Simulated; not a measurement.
# Bands of Hf₂Au

```xyz
3
Lattice="-1.6121 1.6121 5.8203 1.6121 -1.6121 5.8203 1.6121 1.6121 -5.8203" Properties=species:S:1:pos:R:3 pbc="T T T"
Hf    0.0000    0.0000    7.7049
Hf    0.0000    0.0000    3.9356
Au    0.0000    0.0000    0.0000
```

Atom numbers follow the list: Hf1, Hf2, Au3.

The cell is the one relaxed in the Materials Project (mp-30383), not relaxed further here; entries there can be hypothetical.

Spin polarisation is left out, and whether a magnetic state lies lower isn't shown here.

No spin–orbit coupling, which matters for the heavy atoms here.

Computed with an electronic-structure code, DFT, LDA, all-electron LAPW, scalar-relativistic.

Sampling and basis: a Γ-centred 16×16×16 k mesh, Fermi–Dirac smearing of 0.05 eV, basis error target 1 meV/atom, no spin polarisation.

Points in fractions of the reciprocal vectors of this cell: Γ (0, 0, 0), X (0, 0, 0.5), P (0.25, 0.25, 0.25), N (0, 0.5, 0), M (0.5, 0.5, -0.5), S (0.269, 0.731, -0.269), S0 (-0.269, 0.269, 0.269). The path joins them by straight lines in the order Γ–X–P–N–Γ–M–S–S0–Γ; legs that retrace an earlier one aren't tabulated. Energies are in eV from the Fermi level.

List the levels at Γ between -5 and 5 eV.

-4.65 (×2), -4.16, -3.82, -1.84, -1.39, 0.90, 2.16 (×2), 2.30, 3.06, 3.19 (×2), 3.89.

List the levels at S between -5 and 5 eV.

-4.93, -4.87, -4.69, -3.95, -2.24, -1.99, -0.62, -0.32, 0.56, 1.26, 1.32, 1.88, 4.46, 4.90.

List the levels at X between -5 and 5 eV.

-3.37, -2.65, -2.12, -1.97, -1.00, -0.68, 1.21, 2.10, 4.32, 4.46, 4.82.

What is the band gap?

none: with an odd electron count and no spin polarisation the bands can't all be full, a metal in this set-up (spin order or a larger cell could open a gap).

Time and hardware: the run behind this (3 atoms in its input) needed 4.2 min of wall time on one thread of Intel Xeon 6975P-C (Granite Rapids). The command was `dft run input.yaml --threads 1 --pin off --max-ram 4096MiB --backend cpu --events-out ev --progress --plain --runs-dir out`. The host was shared, and the program was a development build.
